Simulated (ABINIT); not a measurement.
# LaSb (Fm-3m) in ABINIT: optical spectrum with LDA

Aim: the optical spectrum of LaSb with LDA.

Program: ABINIT 10.8.3 (patched build). These are calculated values, not measurements. Logs are shortened: lines on timing, memory, paths and dates and some standing lists are left out, and cuts for length are marked. The log counts tension as positive stress, the text compression.

### Step 1. The crystal as given

The structure is cubic, space group Fm-3m (No. 225). Conventional cell: a = 6.490 Å, b = 6.490 Å, c = 6.490 Å, α = 90.00°, β = 90.00°, γ = 90.00°. La (site symmetry m-3m) is surrounded by 6 Sb at 3.25 Å. Sb (site symmetry m-3m) has 6 La at 3.25 Å as nearest neighbours.

### Step 2. Optical spectrum, LDA

run.abi

```
# Datasets
ndtset 3

# Pseudopotentials
pp_dirpath "./"
pseudos "La_sc.hgh, Sb.hgh"

# Structure
acell 3*1.0 Angstrom
rprim
     0.0000000000     3.2450000000     3.2450000000
     3.2450000000     0.0000000000     3.2450000000
     3.2450000000     3.2450000000     0.0000000000
ntypat 2
znucl 57 51
natom 2
typat 1 2
xred
            0.0            0.0            0.0
            1/2            1/2            1/2

# Plane-wave basis
ecut 31.0

# k points
ngkpt 6 6 6
nshiftk 4
shiftk
     0.5000000000     0.5000000000     0.5000000000
     0.5000000000     0.0000000000     0.0000000000
     0.0000000000     0.5000000000     0.0000000000
     0.0000000000     0.0000000000     0.5000000000
istwfk *1

# Exchange and correlation
ixc 7

# Bands and occupations
occopt 3
tsmear 0.05 eV

# SCF cycle
nstep 80

# Output
iomode 3
prteig 0
prtebands 0

# Dataset 1: ground state
nband1 15
tolvrs1 1.0e-12
prtden1 1
prtwf1 0
kptopt1 1

# Dataset 2: empty bands at fixed density
iscf2 -3
getden2 1
nband2 18
nbdbuf2 4
tolwfr2 1.0e-12
nstep2 120
prtden2 0
kptopt2 1

# Dataset 3: wave functions and velocity matrix elements in the full zone
optdriver3 8
wfk_task3 "wfk_optics_fullbz"
getwfk3 2
nband3 14
kptopt3 1
prtevk3 1
inclvkb3 2
```

optic.abi

```
&FILES
 ddkfile_1 = 'runo_DS3_1_EVK.nc',
 ddkfile_2 = 'runo_DS3_2_EVK.nc',
 ddkfile_3 = 'runo_DS3_3_EVK.nc',
 wfkfile = 'runo_DS3_WFK.nc'
/
&PARAMETERS
 broadening = 0.003675,
 domega = 0.002,
 maxomega = 0.8,
 scissor = 0.000000,
 tolerance = 0.002
/
&COMPUTATIONS
 num_lin_comp = 1,
 lin_comp = 11,
 num_nonlin_comp = 0
/
```

Potentials or basis: HGH LDA semicore.

Started as:

```bash
> abinit run.abi > log 2>&1
> optic optic.abi > optic.log 2>&1
```

run.abo:

```text
.Version 10.8.3 of ABINIT
 DATASET    1 : space group Fm -3 m (#225); Bravais cF (face-center cubic)
================================================================================
 Values of the parameters that define the memory need for DATASET  1.
     intxc =       0    ionmov =       0      iscf =       7    lmnmax =       7
     lnmax =       7     mgfft =      45  mpssoang =       4    mqgrid =    3001
     natom =       2  nloc_mem =       1    nspden =       1   nspinor =       1
    nsppol =       1      nsym =      48    n1xccc =       0    ntypat =       2
    occopt =       3   xclevel =       1
       mpw =        3822          nfft =       91125          nkpt =          28
================================================================================
================================================================================
[... 13 lines left out ...]
 DATASET    3 : space group Fm -3 m (#225); Bravais cF (face-center cubic)
================================================================================
 Values of the parameters that define the memory need for DATASET  3.
     intxc =       0    ionmov =       0      iscf =       7    lmnmax =       7
     lnmax =       7     mgfft =      45  mpssoang =       4    mqgrid =    3001
     natom =       2  nloc_mem =       1    nspden =       1   nspinor =       1
    nsppol =       1      nsym =      48    n1xccc =       0    ntypat =       2
    occopt =       3   xclevel =       1
       mpw =        3822          nfft =       91125          nkpt =          28
================================================================================
================================================================================

--------------------------------------------------------------------------------
------------- Echo of variables that govern the present computation ------------
--------------------------------------------------------------------------------
 -outvars: echo values of preprocessed input variables --------
            acell      1.8897261259E+00  1.8897261259E+00  1.8897261259E+00 Bohr
              amu      1.38905500E+02  1.21753000E+02
             ecut      3.10000000E+01 Hartree
           getden1          0
           getden2          1
           getden3          0
           getwfk1          0
           getwfk2          0
           getwfk3          2
             iscf1          7
             iscf2         -3
             iscf3          7
              ixc           7
           jdtset        1    2    3
         kptrlatt        6   -6    6     -6    6    6     -6   -6    6
          kptrlen      7.35859353E+01
            natom           2
            nband1         15
            nband2         18
            nband3         14
           nbdbuf1          0
           nbdbuf2          4
           nbdbuf3          0
           ndtset           3
            ngfft          45      45      45
             nkpt          28
            nstep1         80
            nstep2        120
            nstep3         80
             nsym          48
           ntypat           2
[... 324 lines left out ...]
   0.14155    0.16871    0.17451    0.19858    0.22153    0.29701    0.34748    0.46507
   0.47517    0.51679
      occupation numbers for kpt#   1
   2.00000    2.00000    2.00000    2.00000    2.00000    2.00000    1.99918    1.99287
   0.00000    0.00000    0.00000    0.00000    0.00000    0.00000    0.00000    0.00000
   0.00000    0.00000
 prteigrs : prtvol=0 or 1, do not print more k-points.

--- !EnergyTerms
iteration_state     : {dtset: 2, }
comment             : Components of total free energy in Hartree
kinetic             :  1.01060789339287E+01
hartree             :  4.72599185484660E+00
xc                  : -5.71672360185356E+00
Ewald energy        : -3.21770923944857E+01
psp_core            :  3.11103954205010E+00
local_psp           : -1.74266879162314E+01
non_local_psp       : -7.50155162332193E-02
internal            : -3.74524090979784E+01
'-kT*entropy'       : -1.54431261428508E-04
total_energy        : -3.74525635292399E+01
...

--- !EnergyTermsDC
iteration_state     : {dtset: 2, }
comment             : '"Double-counting" decomposition of free energy'
band_energy         : -5.41291251211958E+00
Ewald energy        : -3.21770923944857E+01
psp_core            :  3.11103954205010E+00
xc_dc               : -2.97344355459692E+00
internal            : -3.74524089191521E+01
'-kT*entropy'       : -1.54431261428508E-04
total_energy_dc     : -3.74525633504136E+01
...

================================================================================
== DATASET  3 ==================================================================

--- !DatasetInfo
iteration_state: {dtset: 3, }
dimensions: {natom: 2, nkpt: 28, mband: 14, nsppol: 1, nspinor: 1, nspden: 1, mpw: 3822, }
cutoff_energies: {ecut:  31.0, pawecutdg:  -1.0, }
electrons: {nelect:   1.60000000E+01, charge:   0.00000000E+00, occopt:   3.00000000E+00, tsmear:   1.83746611E-03, }
meta: {optdriver: 8, wfk_task: 7, }
...

 mkfilename : getwfk/=0, take file _WFK from output of DATASET   2.

 Exchange-correlation functional for the present dataset will be:
  LDA: Perdew-Wang 92 LSD fit to Ceperley-Alder data - ixc=7
  J.P.Perdew and Y.Wang, PRB 45, 13244 (1992)

--------------------------------------------------------------------------------

 Computation of velocity matrix elements (DDK)

 Parameters extracted from the Abinit header:
    ecut:     31.0
    nkpt:    864
    mband:   18
    nsppol:  1
    nspinor: 1
    useylm:  0
    inclvkb: 2
    bmin: 1, bmax: 18
    Computing diagonal and off-diagonal matrix elements
    Between band index bmin: 1, bmax: 18

== END DATASET(S) ==============================================================
================================================================================

 -outvars: echo values of variables after computation  --------
            acell      1.8897261259E+00  1.8897261259E+00  1.8897261259E+00 Bohr
           etotal1    -3.7452563350E+01
           etotal2    -3.7452563350E+01
           etotal3     0.0000000000E+00
            fcart1    -0.0000000000E+00 -0.0000000000E+00 -0.0000000000E+00
                      -0.0000000000E+00 -0.0000000000E+00 -0.0000000000E+00
            fcart3     0.0000000000E+00  0.0000000000E+00  0.0000000000E+00
                       0.0000000000E+00  0.0000000000E+00  0.0000000000E+00
            rprim      0.0000000000E+00  3.2450000000E+00  3.2450000000E+00
                       3.2450000000E+00  0.0000000000E+00  3.2450000000E+00
                       3.2450000000E+00  3.2450000000E+00  0.0000000000E+00
           strten1     8.2342054532E-05  8.2342054532E-05  8.2342054532E-05
                       0.0000000000E+00  0.0000000000E+00  0.0000000000E+00
           strten3     0.0000000000E+00  0.0000000000E+00  0.0000000000E+00
                       0.0000000000E+00  0.0000000000E+00  0.0000000000E+00
           xangst      0.0000000000E+00  0.0000000000E+00  0.0000000000E+00
                       3.2450000000E+00  3.2450000000E+00  3.2450000000E+00
             xred      0.0000000000E+00  0.0000000000E+00  0.0000000000E+00
                       5.0000000000E-01  5.0000000000E-01  5.0000000000E-01
 Calculation completed.
```

optic_0001_0001-linopt.out:

```text
#calculated the component:  1  1  of dielectric function
 #broadening:    0.000000E+00    3.675000E-03
 #scissors shift:    0.000000E+00
 #energy window:    4.507803E+01eV    1.656587E+00Ha
 # Energy(eV)         Im(eps(w))
    2.721139E-01    2.608285E+01
    8.163416E-01    2.755794E+01
    1.360569E+00    6.756115E+00
    1.904797E+00    1.611266E+01
    2.449025E+00    1.119714E+01
    2.993252E+00    1.035093E+01
[... 32 lines left out ...]
    2.095277E+01    9.459951E-01
    2.149700E+01    8.407540E-01
[... 169 lines left out ...]
    1.904797E+00    4.503002E-01
    2.449025E+00    4.006048E-01
    2.993252E+00    3.672528E-01
[... 32 lines left out ...]
    2.095277E+01    3.263941E-01
    2.149700E+01    3.297626E-01
 # Energy(eV)         absorption coeff (in 10^6 m-1) = omega Im(eps) / c n(eps)
    1.632683E-01    4.367656E+00
    7.074960E-01    2.386958E+01
    1.251724E+00    3.498468E+01
    1.795951E+00    2.374070E+01
    2.340179E+00    5.542834E+01
    2.884407E+00    4.766729E+01
[... 32 lines left out ...]
    2.084392E+01    2.152638E+02
    2.138815E+01    1.980326E+02
```

Run time: 5.1 min. Hardware: 1 thread of Arm Neoverse V1, shared host; peak memory 1 GiB.

What came out:

| Property | Result |
| --- | --- |
| Free energy | -1019.1362 eV |
| Pressure | -2.4 GPa |

Dielectric function (mean over the directions given):
```tsv
energy (eV)	real part	imaginary part
0.33	35.97	21.11
0.98	7.92	20.18
1.63	11.84	4.67
2.29	5.77	14.52
2.94	6.84	10.26
3.70	0.06	10.05
4.35	-0.08	12.28
5.01	-2.10	8.66
5.66	-1.29	5.68
6.31	-4.85	7.52
7.08	-3.16	2.31
7.73	-2.36	1.80
8.38	-1.16	0.87
9.03	-0.61	1.95
9.69	-1.04	1.28
10.45	-0.97	1.45
11.10	-0.94	1.00
11.76	-0.79	0.58
12.41	-0.51	0.20
13.06	-0.11	0.11
13.82	0.18	0.06
14.48	0.42	0.04
15.13	0.64	0.04
15.78	0.87	0.05
16.44	1.17	0.09
17.20	1.54	0.34
17.85	1.46	1.01
18.50	1.83	1.65
19.16	1.58	1.55
19.92	0.83	2.37
```

Caveat: the intraband (Drude) term is left out; spectra need much finer meshes, so this one isn't converged; independent-particle spectra lack excitons; HGH potentials are hard and often keep d shells in the core, so these values are rough.
